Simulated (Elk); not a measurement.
**Eigenvalues along a path: Hf2Cu, speed of light × 100**

```xyz
3
Lattice="-1.5848 1.5848 5.5667 1.5848 -1.5848 5.5667 1.5848 1.5848 -5.5667" Properties=species:S:1:pos:R:3 pbc="T T T"
Hf    0.0000    0.0000    3.7853
Hf    0.0000    0.0000    7.3480
Cu    0.0000    0.0000    0.0000
```

The cell is entry 1524980 of the Crystallography Open Database, unrelaxed.

All numbers are PBEsol results (non-relativistic) from Elk 11.2.3 (with local patches), with a Γ-centred 14×14×14 k mesh, Fermi–Dirac smearing of 0.054 eV, R·Kmax = 7.5, lmax = 8, sphere radii Hf 2.69, Cu 2.31 bohr, no spin polarisation. Methods: all-electron APW+lo with Dirac cores.

This run: speed of light scaled by 100.

The speed of light is scaled for the sake of the experiment: × 100 is the non-relativistic limit, where spin–orbit splittings vanish.

Elk's basis wasn't converged run by run.

Path points, in fractions of the reciprocal vectors: Γ (0.000, 0.000, 0.000), X (0.000, 0.000, 0.500), P (0.250, 0.250, 0.250), N (0.000, 0.500, 0.000), M (0.500, 0.500, -0.500), S (0.270, 0.730, -0.270), S0 (-0.270, 0.270, 0.270). The distance column jumps between branches of the path. Levels in eV from the Fermi level; bands 12 to 43, counted from the lowest band of the run. The gap is zero.

```
# k(1/Å) point b12 b13 b14 b15 b16 b17 b18 b19 b20 b21 b22 b23 b24 b25 b26 b27 b28 b29 b30 b31 b32 b33 b34 b35 b36 b37 b38 b39 b40 b41 b42 b43
0.000 Γ -17.35 -17.35 -17.35 -17.35 -17.34 -17.34 -17.33 -17.33 -17.32 -17.32 -17.32 -17.31 -17.31 -17.31 -6.67 -3.91 -3.84 -3.38 -3.23 -3.23 -3.06 -2.27 -0.37 0.34 1.80 1.80 2.94 3.13 3.13 3.56 3.60 5.19
0.200 - -17.35 -17.35 -17.35 -17.35 -17.34 -17.34 -17.33 -17.33 -17.32 -17.32 -17.32 -17.31 -17.31 -17.31 -6.47 -3.87 -3.78 -3.37 -3.27 -3.10 -3.05 -2.10 -0.46 0.37 1.49 1.69 2.00 3.08 3.11 3.98 4.57 5.06
0.401 - -17.35 -17.35 -17.35 -17.35 -17.34 -17.34 -17.33 -17.33 -17.32 -17.32 -17.32 -17.31 -17.31 -17.31 -5.92 -3.77 -3.62 -3.38 -3.34 -3.19 -2.51 -1.66 -0.75 0.41 1.06 1.41 1.48 2.42 3.13 3.75 5.69 6.03
0.601 - -17.35 -17.35 -17.34 -17.34 -17.34 -17.33 -17.33 -17.33 -17.32 -17.32 -17.32 -17.31 -17.31 -17.31 -5.16 -3.60 -3.46 -3.45 -3.43 -3.36 -1.84 -1.16 -1.08 0.33 0.84 1.09 1.42 1.80 3.15 3.35 6.91 7.33
0.801 - -17.35 -17.35 -17.34 -17.34 -17.34 -17.34 -17.33 -17.33 -17.33 -17.32 -17.32 -17.31 -17.31 -17.31 -4.48 -3.56 -3.55 -3.54 -3.39 -3.32 -1.62 -1.14 -0.89 0.04 0.47 1.13 1.88 1.90 3.14 3.90 6.91 8.08
1.001 - -17.35 -17.35 -17.34 -17.34 -17.34 -17.33 -17.33 -17.33 -17.32 -17.32 -17.32 -17.32 -17.31 -17.31 -4.24 -3.71 -3.64 -3.64 -3.13 -3.05 -2.08 -1.28 -0.87 -0.39 0.47 2.07 2.09 2.98 3.72 4.73 6.20 8.96
1.202 - -17.35 -17.35 -17.34 -17.34 -17.34 -17.33 -17.33 -17.33 -17.33 -17.32 -17.32 -17.31 -17.31 -17.31 -4.29 -3.77 -3.73 -3.66 -2.88 -2.73 -2.61 -1.76 -0.93 -0.79 1.27 2.13 3.07 4.41 4.45 5.64 5.77 7.92
1.402 X -17.35 -17.35 -17.34 -17.34 -17.34 -17.34 -17.33 -17.33 -17.33 -17.32 -17.32 -17.31 -17.31 -17.31 -4.34 -3.78 -3.76 -3.63 -2.84 -2.75 -2.52 -2.08 -0.96 -0.95 1.93 1.95 3.55 4.66 5.50 6.10 6.12 6.14
1.543 - -17.35 -17.35 -17.34 -17.34 -17.34 -17.34 -17.33 -17.33 -17.32 -17.32 -17.32 -17.31 -17.31 -17.31 -4.28 -3.88 -3.75 -3.66 -2.81 -2.76 -2.40 -2.08 -1.58 -0.22 1.44 2.11 4.03 4.07 5.76 6.10 6.10 6.14
1.684 P -17.35 -17.35 -17.34 -17.34 -17.34 -17.34 -17.33 -17.33 -17.32 -17.32 -17.32 -17.31 -17.31 -17.31 -4.16 -4.02 -3.70 -3.70 -2.77 -2.76 -2.07 -2.07 -2.07 0.61 0.61 2.33 3.55 4.96 4.96 6.10 6.14 6.51
1.849 - -17.35 -17.35 -17.34 -17.34 -17.34 -17.33 -17.33 -17.33 -17.33 -17.32 -17.32 -17.31 -17.31 -17.31 -4.11 -4.00 -3.69 -3.68 -2.89 -2.72 -2.29 -1.93 -1.81 0.26 0.59 2.38 3.65 4.25 4.53 6.13 6.42 6.58
2.014 - -17.35 -17.35 -17.34 -17.34 -17.33 -17.33 -17.33 -17.33 -17.32 -17.32 -17.32 -17.31 -17.31 -17.31 -3.98 -3.91 -3.64 -3.60 -3.24 -2.53 -2.36 -1.56 -1.52 -0.48 0.56 2.15 2.89 3.76 4.08 6.17 6.56 6.99
2.180 - -17.35 -17.35 -17.34 -17.34 -17.34 -17.34 -17.33 -17.33 -17.32 -17.32 -17.32 -17.32 -17.31 -17.31 -3.92 -3.79 -3.69 -3.51 -3.47 -2.35 -2.26 -1.32 -1.22 -0.91 0.47 1.54 1.94 3.03 4.20 6.27 6.45 6.84
2.345 - -17.36 -17.35 -17.34 -17.34 -17.34 -17.34 -17.33 -17.33 -17.32 -17.32 -17.31 -17.31 -17.31 -17.31 -4.18 -3.74 -3.64 -3.42 -3.39 -2.40 -2.34 -1.37 -1.13 -0.18 0.30 0.94 1.49 2.33 4.24 5.74 6.18 6.49
2.510 - -17.36 -17.36 -17.34 -17.34 -17.34 -17.34 -17.33 -17.33 -17.32 -17.32 -17.31 -17.31 -17.31 -17.31 -4.42 -3.81 -3.49 -3.35 -3.30 -2.87 -2.32 -1.12 -1.04 0.43 0.49 0.66 1.22 1.67 4.37 4.89 5.80 6.53
2.675 N -17.36 -17.36 -17.34 -17.34 -17.34 -17.34 -17.33 -17.33 -17.32 -17.32 -17.31 -17.31 -17.31 -17.31 -4.50 -3.85 -3.40 -3.29 -3.27 -3.13 -2.31 -1.15 -0.88 0.59 0.80 0.87 0.95 1.26 4.49 4.52 5.58 6.54
2.847 - -17.36 -17.36 -17.34 -17.34 -17.34 -17.34 -17.33 -17.32 -17.32 -17.32 -17.31 -17.31 -17.31 -17.31 -4.53 -3.88 -3.48 -3.37 -3.28 -3.21 -2.15 -1.55 -0.47 0.46 0.71 0.96 1.15 1.28 4.30 4.78 5.39 6.32
3.019 - -17.36 -17.36 -17.35 -17.34 -17.34 -17.33 -17.33 -17.33 -17.32 -17.32 -17.32 -17.31 -17.31 -17.31 -4.85 -3.92 -3.67 -3.33 -3.31 -3.26 -2.14 -1.62 -0.57 0.56 0.67 1.21 1.31 1.35 4.24 4.94 4.96 6.18
3.190 - -17.36 -17.35 -17.35 -17.34 -17.34 -17.33 -17.33 -17.33 -17.32 -17.32 -17.32 -17.31 -17.31 -17.31 -5.50 -3.89 -3.62 -3.49 -3.24 -3.23 -2.42 -1.35 -1.07 0.65 0.93 1.26 1.45 1.62 4.35 4.56 4.92 5.97
3.362 - -17.35 -17.35 -17.35 -17.34 -17.34 -17.33 -17.33 -17.33 -17.32 -17.32 -17.32 -17.32 -17.31 -17.31 -6.11 -3.88 -3.67 -3.49 -3.23 -3.15 -2.79 -1.78 -0.80 0.58 1.11 1.60 1.61 2.12 4.23 4.40 4.83 5.13
3.534 - -17.35 -17.35 -17.35 -17.35 -17.34 -17.34 -17.33 -17.33 -17.32 -17.32 -17.32 -17.31 -17.31 -17.31 -6.52 -3.89 -3.80 -3.39 -3.23 -3.12 -3.09 -2.14 -0.47 0.38 1.52 1.75 2.23 2.69 3.79 3.97 4.09 5.06
3.706 Γ -17.35 -17.35 -17.35 -17.35 -17.34 -17.34 -17.33 -17.33 -17.32 -17.32 -17.32 -17.31 -17.31 -17.31 -6.67 -3.91 -3.84 -3.38 -3.23 -3.23 -3.06 -2.27 -0.37 0.34 1.80 1.80 2.94 3.13 3.13 3.56 3.60 5.19
3.847 - -17.35 -17.35 -17.35 -17.35 -17.34 -17.34 -17.33 -17.33 -17.32 -17.32 -17.32 -17.31 -17.31 -17.31 -6.57 -3.94 -3.90 -3.45 -3.22 -3.22 -3.06 -2.21 -0.57 0.31 1.62 1.62 3.04 3.43 3.43 3.55 3.93 5.20
3.988 - -17.35 -17.35 -17.35 -17.35 -17.34 -17.34 -17.33 -17.33 -17.32 -17.32 -17.32 -17.31 -17.31 -17.31 -6.29 -4.03 -4.00 -3.71 -3.22 -3.22 -3.05 -2.07 -0.94 0.25 1.31 1.31 3.28 3.54 4.05 4.05 4.63 5.22
4.129 - -17.35 -17.35 -17.35 -17.35 -17.34 -17.34 -17.33 -17.33 -17.32 -17.32 -17.32 -17.31 -17.31 -17.31 -5.90 -4.15 -4.14 -4.06 -3.22 -3.22 -3.05 -1.93 -1.17 0.18 1.10 1.10 3.52 3.54 4.68 4.68 5.23 5.26
4.270 M -17.35 -17.35 -17.35 -17.35 -17.34 -17.34 -17.33 -17.32 -17.32 -17.32 -17.31 -17.31 -17.31 -17.31 -5.65 -4.43 -4.19 -4.07 -3.21 -3.21 -3.05 -1.87 -1.24 0.15 1.02 1.02 3.51 3.65 4.99 4.99 5.24 5.51
4.452 - -17.35 -17.35 -17.35 -17.35 -17.34 -17.34 -17.34 -17.33 -17.32 -17.32 -17.32 -17.31 -17.31 -17.31 -5.55 -4.30 -4.11 -4.02 -3.22 -3.18 -3.10 -1.80 -1.21 0.27 0.94 1.11 3.19 3.21 4.33 4.73 5.13 6.78
4.634 - -17.35 -17.35 -17.35 -17.34 -17.34 -17.34 -17.33 -17.33 -17.32 -17.32 -17.32 -17.31 -17.31 -17.31 -5.31 -4.07 -3.94 -3.85 -3.24 -3.18 -2.94 -1.59 -1.07 0.52 0.73 1.31 2.25 2.63 3.88 4.15 5.29 6.58
4.817 - -17.36 -17.35 -17.35 -17.34 -17.34 -17.33 -17.33 -17.33 -17.33 -17.32 -17.32 -17.31 -17.31 -17.31 -5.02 -3.97 -3.73 -3.61 -3.28 -3.27 -2.37 -1.31 -0.81 0.38 0.47 1.40 1.71 2.05 3.37 4.28 5.29 5.82
4.999 - -17.36 -17.36 -17.34 -17.34 -17.34 -17.33 -17.33 -17.33 -17.32 -17.32 -17.32 -17.31 -17.31 -17.31 -4.77 -3.96 -3.46 -3.36 -3.35 -3.29 -1.77 -1.12 -0.85 0.17 0.27 1.19 1.47 1.61 3.50 4.83 5.15 5.85
5.181 S -17.36 -17.36 -17.35 -17.34 -17.34 -17.34 -17.33 -17.32 -17.32 -17.32 -17.32 -17.31 -17.31 -17.31 -4.56 -3.93 -3.40 -3.30 -3.30 -3.09 -1.84 -1.60 -0.54 0.22 0.67 0.93 1.08 1.34 3.98 4.91 5.60 6.31
5.768 S0 -17.36 -17.36 -17.35 -17.34 -17.34 -17.34 -17.33 -17.32 -17.32 -17.32 -17.32 -17.31 -17.31 -17.31 -4.56 -3.93 -3.40 -3.30 -3.30 -3.09 -1.84 -1.60 -0.54 0.22 0.67 0.93 1.08 1.34 3.98 4.91 5.60 6.31
5.946 - -17.36 -17.36 -17.34 -17.34 -17.34 -17.34 -17.33 -17.32 -17.32 -17.32 -17.31 -17.31 -17.31 -17.31 -4.43 -3.87 -3.44 -3.38 -3.29 -3.09 -2.28 -1.76 -0.06 0.12 0.84 0.88 1.12 1.25 4.48 4.68 6.04 6.25
6.125 - -17.36 -17.36 -17.34 -17.34 -17.34 -17.33 -17.33 -17.33 -17.32 -17.32 -17.31 -17.31 -17.31 -17.31 -4.66 -3.85 -3.76 -3.32 -3.26 -3.23 -1.98 -1.98 -0.39 0.47 0.79 1.00 1.31 1.37 4.54 4.80 5.66 5.95
6.303 - -17.36 -17.35 -17.35 -17.34 -17.34 -17.33 -17.33 -17.33 -17.32 -17.32 -17.31 -17.31 -17.31 -17.31 -5.39 -3.88 -3.62 -3.41 -3.24 -3.24 -2.28 -1.45 -1.05 0.73 0.93 1.21 1.39 1.47 4.55 4.79 5.19 5.42
6.482 - -17.35 -17.35 -17.35 -17.34 -17.34 -17.33 -17.33 -17.33 -17.32 -17.32 -17.32 -17.32 -17.31 -17.31 -6.06 -3.87 -3.61 -3.49 -3.23 -3.16 -2.70 -1.71 -0.86 0.69 0.99 1.52 1.64 1.95 4.50 4.69 4.71 4.75
6.661 - -17.35 -17.35 -17.35 -17.35 -17.34 -17.34 -17.33 -17.33 -17.32 -17.32 -17.32 -17.31 -17.31 -17.31 -6.51 -3.89 -3.78 -3.39 -3.23 -3.09 -3.09 -2.13 -0.46 0.39 1.49 1.76 2.17 2.62 3.96 3.97 4.00 5.04
6.839 Γ -17.35 -17.35 -17.35 -17.35 -17.34 -17.34 -17.33 -17.33 -17.32 -17.32 -17.32 -17.31 -17.31 -17.31 -6.67 -3.91 -3.84 -3.38 -3.23 -3.23 -3.06 -2.27 -0.37 0.34 1.80 1.80 2.94 3.13 3.13 3.56 3.60 5.19
```

Run time: the Elk run behind this (3 atoms in its input) took 5.2 min of wall time on one thread of Arm Neoverse V1. The command was `OMP_NUM_THREADS=1 elk`. The host was shared with other jobs.
